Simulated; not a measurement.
Crystal: MgS.

```
CELL_PARAMETERS angstrom
4.03462 0.00000 0.00000
-2.01731 3.49409 0.00000
0.00000 0.00000 6.43229
ATOMIC_POSITIONS crystal
S 0.66667 0.33333 0.87924
S 0.33333 0.66667 0.37924
Mg 0.33333 0.66667 0.99575
Mg 0.66667 0.33333 0.49575
```

The cell comes from a database or a generator and needn't be the stable form of this composition.

Base run:

- Program: an electronic-structure code
- Functional: r2SCAN
- Potentials or basis: all-electron LAPW, scalar-relativistic
- Cutoff: 191 eV (chosen from the basis error)
- Basis error allowed: 0.002 eV/atom
- k mesh: 8 × 8 × 4
- Occupations: fermi-dirac, width 0.05 eV
- Spin: no spin polarisation

Its results: band gap on the k mesh 4.12 eV, direct; pressure 0.0 GPa; largest force 0.055 eV/Å.

**Question.** After a change of settings the same cell gave: band gap on the k mesh 3.44 eV, direct; pressure 1.1 GPa; largest force 0.048 eV/Å. Which change was it?
A. functional from r2SCAN to PBE
B. functional from r2SCAN to LDA
C. functional from r2SCAN to PBEsol

**Answer.** A.

r2SCAN gives the wider gap, since meta-GGAs in the generalised Kohn-Sham scheme recover part of the derivative discontinuity.

Wall time of the runs with 4 atoms in the input: PBEsol band structure, 11 s; LDA band structure, 11 s; PBE band structure, 12 s; r2SCAN band structure, 14 s. They ran on 2 threads of Intel Xeon at 2.7 GHz. Each time covers all that its run computed. The hosts were shared, so the times are rough. The program was a development build.
